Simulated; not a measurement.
The calculation used DFT PBE, scalar-relativistic, plane waves, PAW. All cells share a 420 eV cutoff and Γ-centred k meshes spaced at most about 0.3 Å⁻¹ (about 0.25 or finer for metals, 2π included). No spin polarisation.

These are static total energies at zero pressure.

Task: Which of these relaxed structures of YAl2N3 is the lowest in energy?
A. Space group Cmc2_1 (No. 36), orthorhombic, a = 10.182 Å, b = 5.780 Å, c = 5.154 Å. Y is surrounded by 4 N at 2.27–2.41 Å, 1 N at 2.74 Å, 8 Al at 3.14–3.34 Å, 2 Y at 3.40 Å, 1 N at 3.46 Å and 2 Al at 3.53 Å; Al is surrounded by 4 N at 1.89–1.95 Å, 4 Y at 3.14–3.34 Å, 6 Al at 3.15–3.27 Å, 1 N at 3.28 Å and 1 Y at 3.53 Å; N on a site of symmetry 1 has 3 Al at 1.89–1.90 Å and 1 Y at 2.27 Å; around N on a site of symmetry m lie 2 Al at 1.95 Å, 2 Y at 2.33–2.41 Å and 1 Y at 2.74 Å.
B. Space group P6/mmm (No. 191), hexagonal, a = 5.186 Å, c = 2.821 Å. Y has 6 N at 2.59 Å, 2 Y at 2.82 Å and 12 Al at 3.31 Å; Al is surrounded by 6 N at 2.06 Å, 2 Al at 2.82 Å, 3 Al at 2.99 Å and 6 Y at 3.31 Å; around N lie 4 Al at 2.06 Å, 4 N at 2.59 Å and 2 Y at 2.59 Å.

Result: A. The other, B, lies 0.95 eV/atom higher. Counting N atoms around Al and Y (those within 1.25 times the shortest such distance or 1.15 times the sum of covalent radii; a plus sign parts nearer from farther groups): A has Y 4+1, Al 4; B has Y 6, Al 6. Origin: A, reached from a Materials Project cell; B, invented. Shaken at random and relaxed again, B falls into a cell with Y and Al ordered on wurtzite sites, space group Cmc2_1 (No. 36), 0.88 eV/atom lower, so it is a saddle point or a shallow minimum.

Cells without such a test can be saddle points. Some candidate types were left out of the draw beforehand, so a known form may be missing.
